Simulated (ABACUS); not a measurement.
# TlF (I4/mmm) in ABACUS: equation of state, part 2 of 2

ABACUS 3.10.1. Earlier steps stand in the parts before.

### 3 Equation of state, PBE, 21.25 Å³/atom (volume scaled by 0.96)

The input, INPUT:

```
INPUT_PARAMETERS
suffix              TlF
calculation         scf
basis_type          pw
pseudo_dir          ./
symmetry            1
dft_functional      pbe
ecutwfc             84
pseudo_rcut         10
nspin               1
nbands              14
ks_solver           dav
smearing_method     fd
smearing_sigma      0.00367493
scf_thr             1e-08
scf_nmax            100
mixing_type         broyden
mixing_beta         0.7
cal_force           1
cal_stress          1
kpar                4
```

The input, STRU:

```
ATOMIC_SPECIES
Tl 204.3800 Tl.upf
F 18.9984 F.upf

LATTICE_CONSTANT
1.8897261246

LATTICE_VECTORS
-1.8762941462 1.8762941462 3.0186435790
1.8762941462 -1.8762941462 3.0186435790
1.8762941462 1.8762941462 -3.0186435790

ATOMIC_POSITIONS
Direct

Tl
0.0
1
0.0000000000 0.0000000000 0.0000000000 1 1 1

F
0.0
1
0.5000000000 0.5000000000 0.0000000000 1 1 1
```

The input, KPT:

```
K_POINTS
0
Gamma
10 10 10 0 0 0
```

Potentials or basis: PseudoDojo NC SR 0.4.1 PBE standard, plane waves.

Run with:

```console
OMP_NUM_THREADS=1 mpirun -np 4 abacus > log
```

running log:

```text
ABACUS v3.10.1

               Atomic-orbital Based Ab-initio Computation at UStc

 ------------------------------------------------------------------------------------

 READING GENERAL INFORMATION
                           global_out_dir = OUT.TlF/
                           global_in_card = INPUT
                               pseudo_dir = ./
                              orbital_dir =
                                    DSIZE = 4
                                    GSIZE = 1

 READING UNITCELL INFORMATION
                                    ntype = 2
                  lattice constant (Bohr) = 1.88973
              lattice constant (Angstrom) = 1

 READING ATOM TYPE 1
                               atom label = Tl
                      L=0, number of zeta = 1
                      L=1, number of zeta = 1
                      L=2, number of zeta = 1
             number of atom for this type = 1

 READING ATOM TYPE 2
                               atom label = F
                      L=0, number of zeta = 1
                      L=1, number of zeta = 1
                      L=2, number of zeta = 1
             number of atom for this type = 1

                        TOTAL ATOM NUMBER = 2
DIRECT COORDINATES
[... 350 lines left out ...]
----------------------------------------------------------

 charge density convergence is achieved
 final etot is -2326.5334777 eV
 EFERMI = 7.1014485614 eV

 STATE ENERGY(eV) AND OCCUPATIONS    NSPIN == 1
 1/26 kpoint (Cartesian) = 0.0000 0.0000 0.0000 (3761 pws)
       1       -15.1386     0.00200000
       2       -3.46811     0.00200000
       3       -3.41807     0.00200000
       4       -3.41807     0.00200000
       5       -3.39765     0.00200000
       6       -3.21824     0.00200000
       7        1.13127     0.00200000
       8        3.23082     0.00200000
       9        3.23082     0.00200000
      10        3.51074     0.00200000
      11        14.9229    2.31436e-71
      12        16.6301    3.43961e-86
      13        16.6301    3.43961e-86
      14        18.5693        0.00000
[... 66 lines left out ...]
       1       -15.0546     0.00800000
       2       -3.54199     0.00800000
       3       -3.50096     0.00800000
       4       -3.44663     0.00800000
       5       -3.29197     0.00800000
       6       -3.22665     0.00800000
       7       0.796565     0.00800000
       8        3.57263     0.00800000
       9        3.71212     0.00800000
      10        6.16134     0.00800000
      11        8.08001    2.53146e-11
      12        12.8348    1.27013e-52
      13        14.3621    6.88749e-66
      14        17.3532        0.00000

[... levels at 20 further k points ...]

------------------------------------------------------------------------------------------
 TOTAL-FORCE (eV/Angstrom)
------------------------------------------------------------------------------------------
                       Tl1         0.0000000000         0.0000000000         0.0000000000
                        F1         0.0000000000         0.0000000000         0.0000000000
------------------------------------------------------------------------------------------

----------------------------------------------------------------
 TOTAL-STRESS (KBAR)
----------------------------------------------------------------
        61.2155317789         0.0000000000         0.0000000000
         0.0000000000        61.2155317789        -0.0000000000
        -0.0000000000        -0.0000000000         3.3589164167
----------------------------------------------------------------
 TOTAL-PRESSURE: 41.929993 KBAR

 --------------------------------------------
 !FINAL_ETOT_IS -2326.5334776774247985 eV
 --------------------------------------------
```

Wall time 21 s (4 MPI ranks of Intel Xeon Platinum 8488C (Sapphire Rapids), shared host); peak memory 0.44 GiB.

What came out:

```
Free energy            : -2326.5335 eV
Pressure               : 4.2 GPa
Band gap on the k mesh : 1.92 eV, direct
```

Caveat: spin-orbit coupling is left out, which as a rule narrows the gap of such compounds by several tenths of an eV.

### 4 Equation of state, PBE, 21.70 Å³/atom (volume scaled by 0.98)

INPUT is that of step 3.

Changes to STRU since step 3:

```diff
@@ -8,5 +8,5 @@
 LATTICE_VECTORS
--1.8762941462 1.8762941462 3.0186435790
-1.8762941462 -1.8762941462 3.0186435790
-1.8762941462 1.8762941462 -3.0186435790
+-1.8892345147 1.8892345147 3.0394624684
+1.8892345147 -1.8892345147 3.0394624684
+1.8892345147 1.8892345147 -3.0394624684
```

KPT is that of step 3.

Run with:

```console
OMP_NUM_THREADS=1 mpirun -np 4 abacus > log
```

It took 21 s on 4 MPI ranks of Intel Xeon Platinum 8488C (Sapphire Rapids), shared host; peak memory 0.44 GiB.

It converged, with:

- Free energy: -2326.5541 eV
- Pressure: 3.2 GPa
- Band gap on the k mesh: 1.99 eV, direct

Caveat: spin-orbit coupling is left out, which as a rule narrows the gap of such compounds by several tenths of an eV.

### 5 Equation of state, PBE, 22.14 Å³/atom

INPUT is that of step 4.

Changes to STRU since step 4:

```diff
@@ -8,5 +8,5 @@
 LATTICE_VECTORS
--1.8892345147 1.8892345147 3.0394624684
-1.8892345147 -1.8892345147 3.0394624684
-1.8892345147 1.8892345147 -3.0394624684
+-1.9020000000 1.9020000000 3.0600000000
+1.9020000000 -1.9020000000 3.0600000000
+1.9020000000 1.9020000000 -3.0600000000
```

KPT is that of step 4.

Run with:

```console
OMP_NUM_THREADS=1 mpirun -np 4 abacus > log
```

Run time: 21 s. Hardware: 4 MPI ranks of Intel Xeon Platinum 8488C (Sapphire Rapids), shared host; peak memory 0.44 GiB.

Results (log left out):

```
Free energy            : -2326.5697 eV
Pressure               : 2.4 GPa
Band gap on the k mesh : 2.07 eV, direct
```

Caveat: spin-orbit coupling is left out, which as a rule narrows the gap of such compounds by several tenths of an eV.

### 6 Equation of state, PBE, 22.58 Å³/atom (volume scaled by 1.02)

INPUT is that of step 5.

Changes to STRU since step 5:

```diff
@@ -8,5 +8,5 @@
 LATTICE_VECTORS
--1.9020000000 1.9020000000 3.0600000000
-1.9020000000 -1.9020000000 3.0600000000
-1.9020000000 1.9020000000 -3.0600000000
+-1.9145963936 1.9145963936 3.0802654913
+1.9145963936 -1.9145963936 3.0802654913
+1.9145963936 1.9145963936 -3.0802654913
```

KPT is that of step 5.

Potentials or basis: PseudoDojo NC SR 0.4.1 PBE standard, plane waves.

Run with:

```console
OMP_NUM_THREADS=1 mpirun -np 4 abacus > log
```

Wall time 21 s (4 MPI ranks of Intel Xeon Platinum 8488C (Sapphire Rapids), shared host); peak memory 0.44 GiB.

Results (log left out):

* Free energy: -2326.5808 eV
* Pressure: 1.6 GPa
* Band gap on the k mesh: 2.13 eV, direct

Caveat: spin-orbit coupling is left out, which as a rule narrows the gap of such compounds by several tenths of an eV.

### 7 Equation of state, PBE, 23.03 Å³/atom (volume scaled by 1.04)

INPUT is that of step 6.

Changes to STRU since step 6:

```diff
@@ -8,5 +8,5 @@
 LATTICE_VECTORS
--1.9145963936 1.9145963936 3.0802654913
-1.9145963936 -1.9145963936 3.0802654913
-1.9145963936 1.9145963936 -3.0802654913
+-1.9270291861 1.9270291861 3.1002677757
+1.9270291861 -1.9270291861 3.1002677757
+1.9270291861 1.9270291861 -3.1002677757
```

KPT is that of step 6.

Run with:

```console
OMP_NUM_THREADS=1 mpirun -np 4 abacus > log
```

Run time: 21 s. Hardware: 4 MPI ranks of Intel Xeon Platinum 8488C (Sapphire Rapids), shared host; peak memory 0.44 GiB.

The run converged. Its results:

```
Free energy            : -2326.5879 eV
Pressure               : 0.9 GPa
Band gap on the k mesh : 2.20 eV, direct
```

Caveat: spin-orbit coupling is left out, which as a rule narrows the gap of such compounds by several tenths of an eV.

### 8 Equation of state, PBE, 23.47 Å³/atom (volume scaled by 1.06)

INPUT is that of step 7.

Changes to STRU since step 7:

```diff
@@ -8,5 +8,5 @@
 LATTICE_VECTORS
--1.9270291861 1.9270291861 3.1002677757
-1.9270291861 -1.9270291861 3.1002677757
-1.9270291861 1.9270291861 -3.1002677757
+-1.9393035882 1.9393035882 3.1200152366
+1.9393035882 -1.9393035882 3.1200152366
+1.9393035882 1.9393035882 -3.1200152366
```

KPT is that of step 7.

Run with:

```console
OMP_NUM_THREADS=1 mpirun -np 4 abacus > log
```

It took 24 s on 4 MPI ranks of Intel Xeon Platinum 8488C (Sapphire Rapids), shared host; peak memory 0.48 GiB.

The run converged. Its results:

- Free energy: -2326.5914 eV
- Pressure: 0.3 GPa
- Band gap on the k mesh: 2.26 eV, direct

Caveat: spin-orbit coupling is left out, which as a rule narrows the gap of such compounds by several tenths of an eV.

### 9 Equation of state, PBE

Potentials or basis: PseudoDojo NC SR 0.4.1 PBE standard, plane waves.

No new run: the results of the series are fitted here.

Results:

```yaml
Equilibrium_volume: "23.74 Å³/atom (rough: see the caveat)"
Bulk_modulus_at_fixed_shape_and_positions: 29 GPa (rough)
```

Energy against volume, from the lowest point:
| volume (Å³/atom) | energy (meV/atom) |
| --- | --- |
| 20.811 | 42.08 |
| 21.254 | 28.97 |
| 21.697 | 18.68 |
| 22.140 | 10.89 |
| 22.583 | 5.33 |
| 23.025 | 1.77 |
| 23.468 | 0.00 |

Caveat: the minimum lies near or beyond the end of the volumes run; the cell was scaled at fixed shape and fractional positions, which overstates the stiffness of a crystal with free parameters, most of all of layers and chains. Spin-orbit coupling is left out, which matters for the levels of Tl.
